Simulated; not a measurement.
**Y2AlGe2: what a change of scf.convergence.dr2_threshold does**

All numbers are calculated (r2SCAN, no spin polarisation, no spin-orbit coupling; PAW set soft_2, 500 eV, k-mesh 4×4×4), not measured. These are the settings of the reference run.

Cell:

```
Y Al Ge
1.0
     0.00000   -5.63194    0.00000
     5.07179    2.81597   -0.00008
    -1.97874    0.00000    7.43215
Y Al Ge
4 2 4
Cartesian
  2.9148 0.7328 2.6183
  1.1676 -2.0832 1.0977
  0.1783 -3.5488 4.8138
  1.9254 -0.7328 6.3343
  -0.4947 -4.7031 1.8580
  -1.4841 -0.9288 5.5741
  -0.5728 0.7286 7.4246
  2.6765 -2.0874 3.7235
  3.6659 -3.5446 0.0074
  0.4165 -0.7286 3.7086
```

The reference run of this cell is solved again as a single point with these keys changed:

| key | reference run | changed run |
| --- | --- | --- |
| scf.convergence.dr2_threshold | not typed | 1e-11 |

Problem. How does the changed run end?

Solution. 

```
                                    quantity  reference run  changed run
energy, changed less reference (meV an atom)              0          0.0
                              pressure (GPa)            0.1          0.1
                        largest force (eV/Å)           0.09         0.09
                        gap on the mesh (eV)           0.00         0.00
```

The results hardly move, so this setting matters little here, or the typed value is the one that the program takes anyway. It took 11 iterations from the trained starting density.

Caveats: a single point, atoms not relaxed again.

Of two timed runs behind this (inputs of 10 atoms), the shorter took 6.7 s of wall time and the longer 8.3 s, on 8 threads of Arm Neoverse V2. Of these: r2SCAN single point, 6.7 s. Launch command: `dft run input.yaml --threads 8 --pin off --max-ram 14336MiB --backend cpu --events-out ev --progress --plain --runs-dir out`. The hosts were shared, and the program was a development build.
